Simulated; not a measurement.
YTe: convergence with k mesh

Crystal: YTe.

```
Te Y
1.0
     0.00000    3.04000    3.04000
     3.04000    0.00000    3.04000
     3.04000    3.04000    0.00000
Te Y
1 1
Cartesian
  0.0000 0.0000 0.0000
  3.0400 3.0400 3.0400
```

- Program: an electronic-structure code
- Task: convergence study
- Functional: PBE
- Potentials or basis: built-in PAW
- Cutoff: 420 eV (not typed: the program's choice for these potentials)
- k mesh: 2 × 2 × 2
- Occupations: fermi-dirac, width 0.1 eV
- Spin: no spin polarisation

These are the settings of the first run; the series varies k mesh, with any setting tied to it.

Hardware: 2 threads of AMD EPYC 9R45 (Zen 5), with other jobs on the host.

Q: The values tried are 2 × 2 × 2, 3 × 3 × 3, 4 × 4 × 4, 6 × 6 × 6, 7 × 7 × 7, 9 × 9 × 9, 10 × 10 × 10, 12 × 12 × 12, loosest first. From which on does the pressure stay within 0.1 GPa of the tightest run that finished?

A: From 4 × 4 × 4 on.

| k mesh | energy less the tightest run, at zero smearing (meV/atom) | pressure (GPa) | SCF cycles | CPU time (s) | peak memory (GiB) |
| --- | --- | --- | --- | --- | --- |
| 2 × 2 × 2 | 119.17 | 5.24 | 7 | 0.37 | 0.32 |
| 3 × 3 × 3 | 33.64 | 3.54 | 7 | 0.38 | 0.35 |
| 4 × 4 × 4 | -8.68 | 3.05 | 6 | 0.43 | 0.36 |
| 6 × 6 × 6 | -1.39 | 3.02 | 6 | 0.57 | 0.37 |
| 7 × 7 × 7 | 2.08 | 3.02 | 6 | 0.67 | 0.37 |
| 9 × 9 × 9 | -1.77 | 3.00 | 6 | 1 | 0.4 |
| 10 × 10 × 10 | 1.80 | 3.02 | 6 | 1.1 | 0.41 |
| 12 × 12 × 12 | 0.00 | 3.01 | 6 | 1.6 | 0.43 |

Not settled before the last step: the energy (to 1 meV/atom). Meshes of other sizes hit other points, so gaps and Fermi surfaces needn't settle smoothly. The tightest run that finished is the yardstick and may itself not be fully converged.

Spin-orbit coupling is left out, which matters for the levels of Te.
